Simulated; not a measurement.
# FeO (Wuestite) (Fm-3m): a series of runs

Runs on FeO (Wuestite). Level: PBEsol. Tasks: single point.

Program: an electronic-structure code. These are calculated values, not measurements. Logs are shortened: lines on timing, memory, paths and dates and some standing lists are left out, and cuts for length are marked.

### Step 1. The crystal as given

It takes space group Fm-3m (No. 225, cubic). The conventional cell has a = 4.311 Å, b = 4.311 Å, c = 4.311 Å, α = 90.00°, β = 90.00°, γ = 90.00°. Fe (site symmetry m-3m) has 6 O at 2.16 Å as nearest neighbours. O (site symmetry m-3m) has 6 Fe at 2.16 Å as nearest neighbours.

### Step 2. Single point, PBEsol, collinear spin, ferromagnetic start

File input.yaml:

```yaml
crystal:
  lattice:
    - [0.0, 2.1554, 2.1554]
    - [2.1554, 0.0, 2.1554]
    - [2.1554, 2.1554, 0.0]
  atoms:
    - { symbol: Fe, position: [0.0, 0.0, 0.0], spin: 4.5 }
    - { symbol: O, position: [0.5, 0.5, 0.5] }
hamiltonian:
  xc: pbesol
  pseudopotentials: { kind: paw }
magnetization:
  spin_polarized: true
  initial_magnetization: 4.5
  spin_locking: { lock_magnetization: hard }
kpoints:
  mp_grid: { grid: [9, 9, 9] }
scf:
  occupations: { method: fermi_dirac, width: 0.05 }
  lower_state_search: "off"
output:
  forces: true
  stress: true
  eigenvalues: true
```

Potentials or basis: built-in PAW.

Launch:

```
dft run input.yaml --threads 2 --pin off --max-ram 5632MiB --backend cpu --events-out ev --progress --plain --runs-dir out
```

Output:

```text
Warning: output.stress: scf.convergence.dr2_threshold = 1e-7 eV (the SCF's general default) is looser than the 2e-10 eV advised for a printed stress (1e-10 eV for each atom of the cell: 2). What an SCF threshold leaves in a stress goes as its square root, and in the free energy as the threshold itself, and one threshold admits the most on a small cell: of the crystals measured, under no hybrid functional and no lock of the moments, on runs that ended without the residual-converged pass, on stresses that held no estimate of that error, the worst erred by over 100 MPa in a component at 1e-7 eV an atom and by under 5 at 1e-10. Set scf.convergence.dr2_threshold to 2e-10 eV or tighter. The threshold is an SCF's pass mark: one that does not reach it within its budget of iterations ends unconverged, or closes short of it on a stop that the run arms, and scf.convergence.dr2_threshold's page says what that costs each kind of run
Warning: RAYON_NUM_THREADS=2 ignored (pool sized by the plan → 2); use --threads N
Engine: dft, aarch64-unknown-linux-gnu
Pseudopotentials: kind: paw
Pseudopotential: Fe, paw, valence charge 16, recommended cutoff 420 eV (normal), Fe.paw
Pseudopotential: O, paw, valence charge 6, recommended cutoff 420 eV (normal), O.paw
Functional definition: PBEsol
  exchange = pbesol_x
  correlation = pbesol_c
Crystal: 2 atoms, lattice volume = 20.027 Å³
Basis set: ecut = 420 eV, 387 PW (Γ), exchange–correlation on 48×48×48 points (8 copies of the dense FFT grid, shifted against one another)
Bands: 18, of which v1, the nominal top of the filled ones, is band 11 counted from 1 (10 counted from 0)
Symmetry: 48 space group operations
Space group: Fm-3m (ITA 225), of the structure as read, at distance tolerance 2.7e-5 Å
Magnetic group: BNS 225.116 (UNI 1618), of the structure as read, at distance tolerance 2.7e-5 Å
k-points: 35 of 729
Non-local potential: Fe, projectors of the file, l = 0: 3, l = 1: 2, l = 2: 3, l = 3: 1
Non-local potential: O, projectors of the file, l = 0: 2, l = 1: 2, l = 2: 1
PAW form: soft (Blöchl's): semilocal exchange-correlation on the pseudo side does not see the compensation charge
PAW frozen core: Fe, regenerated for the run's functional, and the local potential with it (the file was generated under x = pbe(κ = 0.804, μ = 0.2195149727645171), c = pbe(β = 0.06672455060314922))
PAW frozen core: O, regenerated for the run's functional, and the local potential with it (the file was generated under x = pbe(κ = 0.804, μ = 0.2195149727645171), c = pbe(β = 0.06672455060314922))
PAW one-centre angular grid: Fe, 590 points (default); XC on 64 Gauss nodes
PAW one-centre angular grid: O, 110 points (default); XC on 64 Gauss nodes
Initial density: superposition of atomic densities (chi_scale 0.1, normalization cell, long waves kept (reshape's long-wave potential 0.00 eV rms))
Starting moments: Σ|m| = 4.5 μB on 1 of 2 sites
Initial wavefunctions: pseudopotential atomic-orbital guess
Functional: x = pbesol(κ = 0.804, μ = 0.12345679012345678), c = pbesol(β = 0.046)
SCF iter   1: F=—  HF=-5008.340116 eV  |F-HF|=—  |Δ(HF+E_count)|=         —  Δρ=1.50e-1 (↑2.72e-2 ↓1.50e-1)  dr2=4.67e0  dr2_m=8.71e-1  M=4.500 μB ∫|m|=4.500 μB  β_m=0.30  ethr=3.10e-3  ⟨swp⟩=4.4  Hψ=5086  notcnv=0
preconditioner: auto → none  [metal: Δε(μ)=0.014 eV  Ē_g=13.947 eV  σ=0.050 eV  W_gap=0.07  n_scr=8 (ndim 8)  ℏωp=31.0 eV  f_vac=0.000  D(μ)=1.84/eV (n_scr^D=14)  sad-step TF]
SCF iter   2: F=—  HF=-5007.752578 eV  |F-HF|=—  |Δ(HF+E_count)|=   5.88e-1  Δρ=4.07e-2 (↑2.86e-2 ↓4.07e-2)  dr2=1.45e-1  dr2_m=1.74e-1  M=4.500 μB ∫|m|=4.500 μB  β_m=0.35  ethr=3.10e-3  ⟨swp⟩=2.8  Hψ=2843  notcnv=0  defer=52
SCF iter   3: F=—  HF=-5007.904982 eV  |F-HF|=—  |Δ(HF+E_count)|=   1.52e-1  Δρ=2.85e-2 (↑1.76e-2 ↓2.85e-2)  dr2=6.21e-2  dr2_m=7.94e-2  M=4.500 μB ∫|m|=4.500 μB  β_m=0.51  ethr=6.59e-4  ⟨swp⟩=2.0  Hψ=2028  notcnv=0  defer=51
SCF iter   4: F=—  HF=-5008.013183 eV  |F-HF|=—  |Δ(HF+E_count)|=   1.08e-1  Δρ=5.86e-3 (↑5.86e-3 ↓1.42e-3)  dr2=5.67e-3  dr2_m=1.33e-3  M=4.500 μB ∫|m|=4.500 μB  β_m=0.51  ethr=2.82e-4  ⟨swp⟩=2.8  Hψ=2422  notcnv=0  defer=51
SCF iter   5: F=—  HF=-5008.014940 eV  |F-HF|=—  |Δ(HF+E_count)|=   1.76e-3  Δρ=2.18e-3 (↑2.18e-3 ↓1.71e-3)  dr2=9.56e-4  dr2_m=3.25e-4  M=4.500 μB ∫|m|=4.500 μB  β_m=0.74  ethr=2.58e-5  ⟨swp⟩=2.3  Hψ=2616  notcnv=0  defer=54
SCF iter   6: F=—  HF=-5008.015723 eV  |F-HF|=—  |Δ(HF+E_count)|=   7.84e-4  Δρ=5.58e-4 (↑5.05e-4 ↓5.58e-4)  dr2=1.20e-4  dr2_m=1.33e-5  M=4.500 μB ∫|m|=4.500 μB  β_m=0.73  ethr=4.34e-6  ⟨swp⟩=2.3  Hψ=2080  notcnv=0  defer=54
SCF iter   7: F=—  HF=-5008.015716 eV  |F-HF|=—  |Δ(HF+E_count)|=   6.99e-6  Δρ=2.27e-4 (↑1.49e-4 ↓2.27e-4)  dr2=1.18e-5  dr2_m=3.49e-6  M=4.500 μB ∫|m|=4.500 μB  β_m=0.87  ethr=5.44e-7  ⟨swp⟩=1.8  Hψ=1400  notcnv=0  defer=54
SCF iter   8: F=—  HF=-5008.015718 eV  |F-HF|=—  |Δ(HF+E_count)|=   2.05e-6  Δρ=5.99e-5 (↑2.23e-5 ↓5.99e-5)  dr2=9.55e-7  dr2_m=1.29e-7  M=4.500 μB ∫|m|=4.500 μB  β_m=0.92  ethr=5.37e-8  ⟨swp⟩=2.0  Hψ=1446  notcnv=0  defer=54
SCF iter   9: F=-5008.015718 eV  HF=-5008.015718 eV  |F-HF|=9.22e-10  |Δ(HF+E_count)|=   1.55e-7  Δρ=5.19e-6 (↑3.22e-6 ↓5.19e-6)  dr2=1.89e-9  dr2_m=3.00e-9  M=4.500 μB ∫|m|=4.500 μB  ethr=4.55e-10  ⟨swp⟩=6.0  Hψ=4944  notcnv=0
SCF 1 converged in 9 iterations: F = -5008.015718 eV  dr2 = 1.89e-9
SCF converged after 9 iterations
Stability checked in part: among states of this total moment the steps that led to this state did not find it unstable. No probe was made; neither looks for a lower state of another moment (fixed_total_moment; see scf.lower_state_search)
Magnetization: 4.5000 μB (13.2500 up, 8.7500 down)
Absolute magnetization: 4.5000 μB (∫|ρ↑−ρ↓|, with the PAW one-centre terms)
Spin contamination: 0.0080 ħ² per cell (⟨S²⟩ above its minimum at these occupations)
Per-site moments (μB) at R_I (Å): [(3.6356785085051655, 0.8891025000000001), (0.47978642613344297, 0.8891025000000001)]
Free energy (F): -5008.015718 eV
Harris-Foulkes:  -5008.015718 eV  (|F-HF|=9.22e-10)
Internal energy: -5008.002528 eV  (E = F + TS)
E sigma→0 (E₀):  -5008.009123 eV
Entropy (-TS):   -0.013190 eV (-6.595 meV/atom)
Fermi energy:    16.300485 (↑ 18.589461, ↓ 14.011509) eV
--- Per-component energies (eV) ---
  E_band       = -275.530304
  E_kinetic    = 513.619056
  E_local      = -2585.970986  (includes V_loc(G=0)·N_el)
  E_nonlocal   = 278.886781
  E_hartree    = 1047.677933
  E_xc         = -186.467751
  E_vxc        = -240.324243  (∫ρ·V_xc dr)
  E_paw        = -1490.508781  (= ΣΔE_a)
  E_vpaw       = -337.098805  (= ΣTr[D̂ρ^β])
  E_aug_tail   = 0.003342  (compensation charges beyond the density's cutoff)
  E_ewald      = -2585.456612
  E_core_change = 0.214490  (= ΣΔE_core)
  E_smearing   = -0.013190  (= −TS)
  E_closure    = 0.000000  (closes the sum)
  Σ components = -5008.015718   (vs F -5008.015718, Δ=0.00e0)
--- Forces (eV/Å), atoms counted from 1 ---
  atom   1  Fe    -0.00000000     0.00000000     0.00000000
  atom   2  O      0.00000000     0.00000000    -0.00000000
  max |Σ_I F_I| component: 1.89e-29 eV/Å
--- Stress (GPa, compression-positive) ---
        3.117894      -0.000000       0.000000
        0.000000       3.117894       0.000000
        0.000000      -0.000000       3.117894
  P = ⅓ Tr σ = 3.1179 GPa (31.179 kbar)
--- Band table (eV; the first three rows and the last of 70) ---
  k-point 0 ↑: bands = ["-75.8785", "-42.0118", "-42.0118", "-42.0118", "-6.3156", "9.9695", "9.9695", "9.9695", "10.2460", "10.2460", "10.5562", "10.5562", "10.5562", "14.1715", "29.1677", "30.9926", "30.9926", "30.9926"]
  k-point 1 ↑: bands = ["-75.8779", "-42.0179", "-42.0126", "-42.0126", "-6.1896", "9.1751", "9.3441", "9.3441", "10.0895", "10.0895", "10.5705", "11.4765", "11.4765", "15.0268", "27.4507", "30.5917", "30.5917", "31.6792"]
  k-point 2 ↑: bands = ["-75.8763", "-42.0334", "-42.0146", "-42.0146", "-5.8528", "7.6679", "8.4945", "8.4945", "10.3057", "10.3057", "10.7670", "12.4740", "12.4740", "16.5321", "25.0746", "29.1613", "29.1613", "32.1796"]
  k-point 34 ↓: bands = ["-71.5233", "-37.7959", "-37.7881", "-37.7732", "-4.1495", "8.1091", "8.6786", "9.1454", "13.9891", "14.3790", "14.8910", "15.1307", "15.9384", "22.9865", "23.9450", "24.4654", "27.5515", "34.1277"]
```

Wall time 1.3 s (2 threads of Arm Neoverse V1, shared host); peak memory 0.27 GiB.

Results:

- Free energy: -5008.0157 eV
- Pressure: 3.1 GPa
- Net moment: 4.50 μB per cell
- Absolute moment: 4.50 μB per cell
- Site moments: Fe +3.64; O +0.48 μB

Caveat: the pressure holds a Pulay correction of +0.6 GPa for the finite cutoff; the total moment is fixed, so each spin has its own Fermi level; a cell with one magnetic atom can't hold antiferromagnetic order, which such compounds often take; the PAW data sets come from PBE, with cores solved anew for the run's functional, which leaves a small shift of forces and pressure; the thresholds are loose for stress.

### Step 3. Single point, PBEsol, collinear spin, ferromagnetic start

Changes to input.yaml since step 2:

```diff
@@ -6,3 +6,3 @@
   atoms:
-    - { symbol: Fe, position: [0.0, 0.0, 0.0], spin: 4.5 }
+    - { symbol: Fe, position: [0.0, 0.0, 0.0], spin: 6.0 }
     - { symbol: O, position: [0.5, 0.5, 0.5] }
@@ -13,3 +13,3 @@
   spin_polarized: true
-  initial_magnetization: 4.5
+  initial_magnetization: 6.0
   spin_locking: { lock_magnetization: hard }
```

Potentials or basis: built-in PAW.

Launch:

```
dft run input.yaml --threads 2 --pin off --max-ram 5632MiB --backend cpu --events-out ev --progress --plain --runs-dir out
```

Output:

```text
Warning: output.stress: scf.convergence.dr2_threshold = 1e-7 eV (the SCF's general default) is looser than the 2e-10 eV advised for a printed stress (1e-10 eV for each atom of the cell: 2). What an SCF threshold leaves in a stress goes as its square root, and in the free energy as the threshold itself, and one threshold admits the most on a small cell: of the crystals measured, under no hybrid functional and no lock of the moments, on runs that ended without the residual-converged pass, on stresses that held no estimate of that error, the worst erred by over 100 MPa in a component at 1e-7 eV an atom and by under 5 at 1e-10. Set scf.convergence.dr2_threshold to 2e-10 eV or tighter. The threshold is an SCF's pass mark: one that does not reach it within its budget of iterations ends unconverged, or closes short of it on a stop that the run arms, and scf.convergence.dr2_threshold's page says what that costs each kind of run
Warning: RAYON_NUM_THREADS=2 ignored (pool sized by the plan → 2); use --threads N
Engine: dft, aarch64-unknown-linux-gnu
Pseudopotentials: kind: paw
Pseudopotential: Fe, paw, valence charge 16, recommended cutoff 420 eV (normal), Fe.paw
Pseudopotential: O, paw, valence charge 6, recommended cutoff 420 eV (normal), O.paw
Functional definition: PBEsol
  exchange = pbesol_x
  correlation = pbesol_c
Crystal: 2 atoms, lattice volume = 20.027 Å³
Basis set: ecut = 420 eV, 387 PW (Γ), exchange–correlation on 48×48×48 points (8 copies of the dense FFT grid, shifted against one another)
Bands: 18, of which v1, the nominal top of the filled ones, is band 11 counted from 1 (10 counted from 0)
Symmetry: 48 space group operations
Space group: Fm-3m (ITA 225), of the structure as read, at distance tolerance 2.7e-5 Å
Magnetic group: BNS 225.116 (UNI 1618), of the structure as read, at distance tolerance 2.7e-5 Å
k-points: 35 of 729
Non-local potential: Fe, projectors of the file, l = 0: 3, l = 1: 2, l = 2: 3, l = 3: 1
Non-local potential: O, projectors of the file, l = 0: 2, l = 1: 2, l = 2: 1
PAW form: soft (Blöchl's): semilocal exchange-correlation on the pseudo side does not see the compensation charge
PAW frozen core: Fe, regenerated for the run's functional, and the local potential with it (the file was generated under x = pbe(κ = 0.804, μ = 0.2195149727645171), c = pbe(β = 0.06672455060314922))
PAW frozen core: O, regenerated for the run's functional, and the local potential with it (the file was generated under x = pbe(κ = 0.804, μ = 0.2195149727645171), c = pbe(β = 0.06672455060314922))
PAW one-centre angular grid: Fe, 590 points (default); XC on 64 Gauss nodes
PAW one-centre angular grid: O, 110 points (default); XC on 64 Gauss nodes
Initial density: superposition of atomic densities (chi_scale 0.1, normalization cell, long waves kept (reshape's long-wave potential 0.00 eV rms))
Starting moments: Σ|m| = 6 μB on 1 of 2 sites
Initial wavefunctions: pseudopotential atomic-orbital guess
Functional: x = pbesol(κ = 0.804, μ = 0.12345679012345678), c = pbesol(β = 0.046)
[... 12 lines left out ...]
SCF iter  11: F=-5003.103959 eV  HF=-5003.103959 eV  |F-HF|=5.74e-10  |Δ(HF+E_count)|=   3.95e-8  Δρ=1.93e-6 (↑2.91e-7 ↓1.93e-6)  dr2=7.43e-10  dr2_m=1.64e-10  M=6.000 μB ∫|m|=6.000 μB  ethr=4.55e-10  ⟨swp⟩=6.4  Hψ=4836  notcnv=0
SCF 1 converged in 11 iterations: F = -5003.103959 eV  dr2 = 7.43e-10
SCF converged after 11 iterations
Stability checked in part: among states of this total moment the steps that led to this state did not find it unstable. No probe was made; neither looks for a lower state of another moment (fixed_total_moment; see scf.lower_state_search)
Magnetization: 6.0000 μB (14.0000 up, 8.0000 down)
Absolute magnetization: 6.0000 μB (∫|ρ↑−ρ↓|, with the PAW one-centre terms)
Spin contamination: 0.0027 ħ² per cell (⟨S²⟩ above its minimum at these occupations)
Per-site moments (μB) at R_I (Å): [(4.221845117958871, 0.8891025000000001), (0.8915747405281319, 0.8891025000000001)]
Free energy (F): -5003.103959 eV
Harris-Foulkes:  -5003.103959 eV  (|F-HF|=5.74e-10)
Internal energy: -5003.102309 eV  (E = F + TS)
E sigma→0 (E₀):  -5003.103134 eV
Entropy (-TS):   -0.001650 eV (-0.825 meV/atom)
Fermi energy:    16.342524 (↑ 21.080278, ↓ 11.732891) eV
--- Per-component energies (eV) ---
  E_band       = -292.786136
  E_kinetic    = 513.726803
  E_local      = -2554.543566  (includes V_loc(G=0)·N_el)
  E_nonlocal   = 274.134748
  E_hartree    = 1023.502063
  E_xc         = -187.990451
  E_vxc        = -242.341166  (∫ρ·V_xc dr)
  E_paw        = -1486.693072  (= ΣΔE_a)
  E_vpaw       = -330.771298  (= ΣTr[D̂ρ^β])
  E_aug_tail   = 0.003289  (compensation charges beyond the density's cutoff)
  E_ewald      = -2585.456612
  E_core_change = 0.214490  (= ΣΔE_core)
  E_smearing   = -0.001650  (= −TS)
  E_closure    = 0.000000  (closes the sum)
  Σ components = -5003.103959   (vs F -5003.103959, Δ=0.00e0)
--- Forces (eV/Å), atoms counted from 1 ---
  atom   1  Fe    -0.00000000     0.00000000     0.00000000
  atom   2  O      0.00000000    -0.00000000    -0.00000000
  max |Σ_I F_I| component: 1.29e-29 eV/Å
--- Stress (GPa, compression-positive) ---
       47.680623       0.000000      -0.000000
        0.000000      47.680623       0.000000
        0.000000       0.000000      47.680623
  P = ⅓ Tr σ = 47.6806 GPa (476.806 kbar)
--- Band table (eV; the first three rows and the last of 70) ---
  k-point 0 ↑: bands = ["-77.9354", "-43.9921", "-43.9921", "-43.9921", "-6.5687", "8.2292", "8.2292", "8.2292", "8.6968", "8.6968", "10.3222", "10.3222", "10.3222", "13.6196", "28.7202", "30.3065", "30.3065", "30.3065"]
  k-point 1 ↑: bands = ["-77.9348", "-43.9976", "-43.9928", "-43.9928", "-6.4416", "7.9560", "8.1200", "8.1200", "8.4363", "8.4363", "9.7749", "10.8117", "10.8117", "14.5107", "26.8454", "29.9225", "29.9225", "31.1199"]
  k-point 2 ↑: bands = ["-77.9334", "-44.0114", "-43.9947", "-43.9947", "-6.1015", "6.9286", "7.4881", "7.4881", "8.5599", "8.5599", "9.4595", "11.6348", "11.6348", "16.0264", "24.4364", "28.5336", "28.5336", "31.5746"]
  k-point 34 ↓: bands = ["-72.8820", "-39.0718", "-39.0649", "-39.0517", "-3.6847", "8.4891", "9.0572", "9.3359", "13.4127", "13.6406", "14.0276", "14.0455", "14.9806", "23.3001", "24.4062", "24.8940", "27.8833", "34.4688"]
```

Wall time 1.5 s (2 threads of Arm Neoverse V1, shared host); peak memory 0.27 GiB.

Results:

* Free energy: -5003.1040 eV
* Pressure: 47.7 GPa
* Net moment: 6.00 μB per cell
* Absolute moment: 6.00 μB per cell
* Site moments: Fe +4.22; O +0.89 μB

Caveat: the pressure on the cell as given is tens of GPa; the pressure holds a Pulay correction of +0.6 GPa for the finite cutoff; the total moment is fixed, so each spin has its own Fermi level; a cell with one magnetic atom can't hold antiferromagnetic order, which such compounds often take; the PAW data sets come from PBE, with cores solved anew for the run's functional, which leaves a small shift of forces and pressure; the thresholds are loose for stress.
